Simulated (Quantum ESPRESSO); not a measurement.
# SrGeO3 (Pm-3m) in Quantum ESPRESSO: single point with PBE

Aim: the single point of SrGeO3 with PBE.

Everything below comes from runs of Quantum ESPRESSO 7.5. Logs are shortened: lines on timing, memory, paths and dates and some standing lists are left out, and cuts for length are marked.

## 1. The structure

Symmetry: Pm-3m, No. 221, cubic system. Conventional cell: a = 3.857 Å, b = 3.857 Å, c = 3.857 Å, α = 90.00°, β = 90.00°, γ = 90.00°. Sr (site symmetry m-3m) has 12 O at 2.73 Å as nearest neighbours. Ge (site symmetry m-3m) is surrounded by 6 O at 1.93 Å. O (site symmetry 4/mmm) has 2 Ge at 1.93 Å as nearest neighbours.

The cell comes from a database or a generator and needn't be the stable form of this composition.

## 2. Single point, PBE

File run.py:

```python
import numpy as np
from ase.calculators.espresso import Espresso, EspressoProfile
from ase.io import read

atoms = read('SrGeO3.xyz')

input_data = {
    'control': {'calculation': 'scf', 'prefix': 'pwscf', 'outdir': './tmp', 'tprnfor': True, 'tstress': True, 'disk_io': 'nowf'},
    'system': {'ecutwfc': 55.0, 'ecutrho': 440.0, 'nbnd': 30, 'occupations': 'smearing', 'smearing': 'fd', 'degauss': 0.00367493},
    'electrons': {'conv_thr': 1e-09, 'electron_maxstep': 120, 'mixing_beta': 0.5},
}
pseudopotentials = {'Ge': 'ge_pbe_v1.4.uspp.F.UPF', 'Sr': 'Sr_pbe_v1.uspp.F.UPF', 'O': 'O.pbe-n-kjpaw_psl.0.1.UPF'}
profile = EspressoProfile(command='pw.x', pseudo_dir='pseudo')
dft = Espresso(profile=profile, input_data=input_data, pseudopotentials=pseudopotentials, kpts=(7, 7, 7), koffset=(0, 0, 0))
atoms.calc = dft

print(f'energy {atoms.get_potential_energy():.8f} eV')
print('forces (eV/A)')
print(np.round(atoms.get_forces(), 6))
print('stress (eV/A^3, Voigt)')
print(np.round(atoms.get_stress(), 8))
print(f'Fermi level {dft.get_fermi_level():.4f} eV')
```

File SrGeO3.xyz:

```xyz
5
Lattice="3.8568100000 0.0000000000 0.0000000000 0.0000000000 3.8568100000 0.0000000000 0.0000000000 0.0000000000 3.8568100000" Properties=species:S:1:pos:R:3 pbc="T T T"
Sr     0.0000000000      0.0000000000      0.0000000000
Ge     1.9284050000      1.9284050000      1.9284050000
O      0.0000000000      1.9284050000      1.9284050000
O      1.9284050000      0.0000000000      1.9284050000
O      1.9284050000      1.9284050000      0.0000000000
```

Potentials or basis: SSSP 1.3 efficiency PBE.

Run with:

```sh
> OMP_NUM_THREADS=1 python run.py
```

Log:

```text
energy -5566.89438531 eV
forces (eV/A)
[[0. 0. 0.]
 [0. 0. 0.]
 [0. 0. 0.]
 [0. 0. 0.]
 [0. 0. 0.]]
stress (eV/A^3, Voigt)
[ 0.0028215  0.0028215  0.0028215 -0.        -0.        -0.       ]
Fermi level 10.3377 eV
```

espresso.pwi:

```text
&CONTROL
   calculation      = 'scf'
   tstress          = .true.
   tprnfor          = .true.
   outdir           = './tmp'
   prefix           = 'pwscf'
   disk_io          = 'nowf'
   pseudo_dir       = 'pseudo'
/
&SYSTEM
   nbnd             = 30
   ecutwfc          = 55.0
   ecutrho          = 440.0
   occupations      = 'smearing'
   degauss          = 0.00367493
   smearing         = 'fd'
   ntyp             = 3
   nat              = 5
   ibrav            = 0
/
&ELECTRONS
   electron_maxstep = 120
   conv_thr         = 1e-09
   mixing_beta      = 0.5
/
&IONS
/
&CELL
/
&FCP
/
&RISM
/
ATOMIC_SPECIES
Sr 87.62 Sr_pbe_v1.uspp.F.UPF
Ge 72.63 ge_pbe_v1.4.uspp.F.UPF
O 15.999 O.pbe-n-kjpaw_psl.0.1.UPF

K_POINTS automatic
7 7 7  0 0 0

CELL_PARAMETERS angstrom
3.85681000000000 0.00000000000000 0.00000000000000
0.00000000000000 3.85681000000000 0.00000000000000
0.00000000000000 0.00000000000000 3.85681000000000

ATOMIC_POSITIONS angstrom
Sr 0.0000000000 0.0000000000 0.0000000000  
Ge 1.9284050000 1.9284050000 1.9284050000  
O 0.0000000000 1.9284050000 1.9284050000  
O 1.9284050000 0.0000000000 1.9284050000  
O 1.9284050000 1.9284050000 0.0000000000
```

espresso.pwo:

```text
This program is part of the open-source Quantum ESPRESSO suite
     for quantum simulation of materials; please cite
         "P. Giannozzi et al., J. Phys.:Condens. Matter 21 395502 (2009);
         "P. Giannozzi et al., J. Phys.:Condens. Matter 29 465901 (2017);
         "P. Giannozzi et al., J. Chem. Phys. 152 154105 (2020);
     in publications or presentations arising from this work. More details at

Warning: card &CELL ignored
Warning: card &FCP ignored
Warning: card &RISM ignored

     file O.pbe-n-kjpaw_psl.0.1.UPF: wavefunction(s)  2P renormalized
     Message from routine setup:
     using ibrav=0 with symmetry is DISCOURAGED, use correct ibrav instead

     G-vector sticks info
     --------------------
     sticks:   dense  smooth     PW     G-vecs:    dense   smooth      PW
     Sum        1869     941    277                60269    21367    3407

     Using Slab Decomposition

     bravais-lattice index     =            0
     lattice parameter (alat)  =       7.2883  a.u.
     unit-cell volume          =     387.1518 (a.u.)^3
     number of atoms/cell      =            5
     number of atomic types    =            3
     number of electrons       =        42.00
     number of Kohn-Sham states=           30
     kinetic-energy cutoff     =      55.0000  Ry
     charge density cutoff     =     440.0000  Ry
     scf convergence threshold =      1.0E-09
     mixing beta               =       0.5000
     number of iterations used =            8  plain     mixing
     Exchange-correlation= SLA  PW   PBX  PBC
                           (   1   4   3   4   0   0   0)

     celldm(1)=   7.288315  celldm(2)=   0.000000  celldm(3)=   0.000000
     celldm(4)=   0.000000  celldm(5)=   0.000000  celldm(6)=   0.000000

     crystal axes: (cart. coord. in units of alat)
               a(1) = (   1.000000   0.000000   0.000000 )
               a(2) = (   0.000000   1.000000   0.000000 )
               a(3) = (   0.000000   0.000000   1.000000 )

     reciprocal axes: (cart. coord. in units 2 pi/alat)
               b(1) = (  1.000000  0.000000  0.000000 )
               b(2) = (  0.000000  1.000000  0.000000 )
               b(3) = (  0.000000  0.000000  1.000000 )

     PseudoPot. # 1 for Sr read from file:
     Sr_pbe_v1.uspp.F.UPF
     Pseudo is Ultrasoft + core correction, Zval = 10.0
     Generated by new atomic code, or converted to UPF format
     Using radial grid of  883 points,  6 beta functions with:
                l(1) =   0
                l(2) =   0
                l(3) =   1
                l(4) =   1
                l(5) =   2
                l(6) =   2
     Q(r) pseudized with  6 coefficients,  rinner =    1.400   1.400   1.400
                                                       1.400   1.400

     PseudoPot. # 2 for Ge read from file:
     ge_pbe_v1.4.uspp.F.UPF
     Pseudo is Ultrasoft + core correction, Zval = 14.0
     Generated by new atomic code, or converted to UPF format
     Using radial grid of  873 points,  6 beta functions with:
                l(1) =   0
                l(2) =   0
                l(3) =   1
                l(4) =   1
                l(5) =   2
                l(6) =   2
     Q(r) pseudized with  8 coefficients,  rinner =    1.400   1.400   1.400
                                                       1.400   1.400

     PseudoPot. # 3 for O  read from file:
     O.pbe-n-kjpaw_psl.0.1.UPF
     Pseudo is Projector augmented-wave + core cor, Zval =  6.0
     Generated using "atomic" code by A. Dal Corso  v.5.0.99 svn rev. 10869
     Shape of augmentation charge: BESSEL
     Using radial grid of 1095 points,  4 beta functions with:
                l(1) =   0
                l(2) =   0
                l(3) =   1
                l(4) =   1
     Q(r) pseudized with 0 coefficients

     atomic species   valence    mass     pseudopotential
     Sr               10.00    87.62000     Sr( 1.00)
     Ge               14.00    72.63000     Ge( 1.00)
     O                 6.00    15.99900     O ( 1.00)

     48 Sym. Ops., with inversion, found

   Cartesian axes

     site n.     atom                  positions (alat units)
         1        Sr     tau(   1) = (   0.0000000   0.0000000   0.0000000  )
         2        Ge     tau(   2) = (   0.5000000   0.5000000   0.5000000  )
         3        O      tau(   3) = (   0.0000000   0.5000000   0.5000000  )
         4        O      tau(   4) = (   0.5000000   0.0000000   0.5000000  )
         5        O      tau(   5) = (   0.5000000   0.5000000   0.0000000  )

     number of k points=    20  Fermi-Dirac smearing, width (Ry)=  0.0037
                       cart. coord. in units 2pi/alat
        k(    1) = (   0.0000000   0.0000000   0.0000000), wk =   0.0058309
        k(    2) = (   0.0000000   0.0000000   0.1428571), wk =   0.0349854
        k(    3) = (   0.0000000   0.0000000   0.2857143), wk =   0.0349854
        k(    4) = (   0.0000000   0.0000000   0.4285714), wk =   0.0349854
        k(    5) = (   0.0000000   0.1428571   0.1428571), wk =   0.0699708
        k(    6) = (   0.0000000   0.1428571   0.2857143), wk =   0.1399417
[... 12 lines left out ...]
        k(   19) = (   0.2857143   0.4285714   0.4285714), wk =   0.1399417
        k(   20) = (   0.4285714   0.4285714   0.4285714), wk =   0.0466472

     Dense  grid:    60269 G-vectors     FFT dimensions: (  50,  50,  50)

     Smooth grid:    21367 G-vectors     FFT dimensions: (  36,  36,  36)

     Check: negative core charge=   -0.000002

     Initial potential from superposition of free atoms

     starting charge      41.9655, renormalised to      42.0000

     negative rho (up, down):  6.256E-02 0.000E+00
     Starting wfcs are   34 randomized atomic wfcs

     Self-consistent Calculation

     iteration #  1     ecut=    55.00 Ry     beta= 0.50
     Davidson diagonalization with overlap
     ethr =  1.00E-02,  avg # of iterations =  2.6

     negative rho (up, down):  6.326E-02 0.000E+00

     total energy              =    -408.75030875 Ry
     estimated scf accuracy    <       1.17791892 Ry

     iteration #  2     ecut=    55.00 Ry     beta= 0.50
     Davidson diagonalization with overlap
     ethr =  2.80E-03,  avg # of iterations =  2.0

     negative rho (up, down):  6.400E-02 0.000E+00

     total energy              =    -409.11481525 Ry
     estimated scf accuracy    <       0.26436596 Ry
[... 55 lines left out ...]
     iteration #  9     ecut=    55.00 Ry     beta= 0.50
     Davidson diagonalization with overlap
     ethr =  8.26E-10,  avg # of iterations =  2.0

     negative rho (up, down):  6.529E-02 0.000E+00

     total energy              =    -409.15922635 Ry
     estimated scf accuracy    <          2.7E-09 Ry

     iteration # 10     ecut=    55.00 Ry     beta= 0.50
     Davidson diagonalization with overlap
     ethr =  6.45E-12,  avg # of iterations =  4.0

     negative rho (up, down):  6.529E-02 0.000E+00

     End of self-consistent calculation

          k = 0.0000 0.0000 0.0000 (  2721 PWs)   bands (ev):

   -22.1871 -14.1271 -14.1271 -13.8736 -13.8736 -13.8736  -8.8502  -5.6975
    -5.6975  -4.2205  -4.2205  -4.2205   4.2920   4.2920   4.2920   9.0240
     9.0240   9.0240   9.4944   9.4944   9.4944  10.0377  15.8713  15.8713
    17.2701  17.9230  17.9230  17.9230  24.2775  24.2775

          k = 0.0000 0.0000 0.1429 (  2661 PWs)   bands (ev):

   -22.1815 -14.1269 -14.1119 -13.8748 -13.8748 -13.8735  -8.8034  -5.9833
    -5.6892  -4.2037  -4.2037  -4.0677   4.2330   4.3087   4.3087   8.7680
     8.8456   8.9189   8.9189   9.4049   9.4049  11.0898  16.2121  16.2394
    17.7249  18.0287  18.2818  18.2818  23.6831  24.1913

          k = 0.0000 0.0000 0.2857 (  2677 PWs)   bands (ev):

   -22.1688 -14.1265 -14.0778 -13.8776 -13.8776 -13.8734  -8.6694  -6.5281
    -5.6707  -4.1656  -4.1656  -3.8583   4.1792   4.3431   4.3431   7.9805
     8.4872   8.7263   8.7263   9.1863   9.1863  12.7633  17.0644  17.0739
    18.2975  18.9382  19.1222  19.1222  22.1567  24.0528
[... 108 lines left out ...]
   -22.1206 -14.0332 -14.0014 -13.8858 -13.8839 -13.8837  -7.4310  -7.0649
    -6.8136  -4.3548  -4.2484  -4.1661   0.1976   6.8930   7.2355   7.4489
     7.4875   8.3668   9.6418   9.6716  10.1262  16.2908  17.2204  17.3710
    18.4605  19.4782  20.1596  20.5914  20.6852  21.4012

          k = 0.4286 0.4286 0.4286 (  2662 PWs)   bands (ev):

   -22.1129 -14.0013 -14.0013 -13.8865 -13.8865 -13.8861  -7.1801  -6.9385
    -6.9385  -4.4375  -4.4375  -4.3550  -0.4084   7.1971   7.3344   7.3344
     8.3900   8.3900  10.0753  10.0753  10.1827  16.1403  16.5536  16.5536
    18.9025  20.1701  20.1701  20.5442  20.5442  20.7437

     the Fermi energy is    10.3377 ev

!    total energy              =    -409.15922636 Ry
     estimated scf accuracy    <          3.4E-11 Ry
     smearing contrib. (-TS)   =      -0.00011028 Ry
     internal energy E=F+TS    =    -409.15911608 Ry

     The total energy is F=E-TS. E is the sum of the following terms:
     one-electron contribution =    -150.11372173 Ry
     hartree contribution      =     109.66748301 Ry
     xc contribution           =     -99.42194812 Ry
     ewald contribution        =    -240.75422508 Ry
     one-center paw contrib.   =     -28.53670416 Ry

     convergence has been achieved in  10 iterations

     negative rho (up, down):  6.529E-02 0.000E+00

     Forces acting on atoms (cartesian axes, Ry/au):

     atom    1 type  1   force =     0.00000000    0.00000000    0.00000000
     atom    2 type  2   force =     0.00000000    0.00000000    0.00000000
     atom    3 type  3   force =     0.00000000    0.00000000    0.00000000
     atom    4 type  3   force =     0.00000000    0.00000000    0.00000000
     atom    5 type  3   force =     0.00000000    0.00000000    0.00000000

     Total force =     0.000000     Total SCF correction =     0.000000

     Computing stress (Cartesian axis) and pressure

     negative rho (up, down):  6.529E-02 0.000E+00
          total   stress  (Ry/bohr**3)                   (kbar)     P=       -4.52
  -0.00003073   0.00000000   0.00000000           -4.52        0.00        0.00
   0.00000000  -0.00003073   0.00000000            0.00       -4.52        0.00
   0.00000000   0.00000000  -0.00003073            0.00        0.00       -4.52

=------------------------------------------------------------------------------=
   JOB DONE.
=------------------------------------------------------------------------------=
```

Run time: 44 s. Hardware: 1 thread of Arm Neoverse V1, shared host; peak memory 0.27 GiB.

What came out:

```
Free energy            : -5566.8949 eV
Pressure               : -0.5 GPa
Band gap on the k mesh : none (metal or under the smearing width)
```

Levels at points of the mesh, in eV from the Fermi level:
| k point | band 19 | band 20 | band 21 | band 22 | band 23 | band 24 |
| --- | --- | --- | --- | --- | --- | --- |
| (0.00, 0.00, 0.00) | -0.84 | -0.84 | -0.84 | -0.30 | 5.53 | 5.53 |

## 3. For comparison

An earlier run on the cell as given: functional PBE; potentials or basis SSSP 1.3 efficiency PBE; cutoff 748 eV; density cutoff 5987 eV; k mesh 7 × 7 × 7; occupations fermi-dirac, width 0.05 eV; no spin polarisation.

* Pressure: -0.5 GPa
* Band gap on the k mesh: none (metal or under the smearing width)
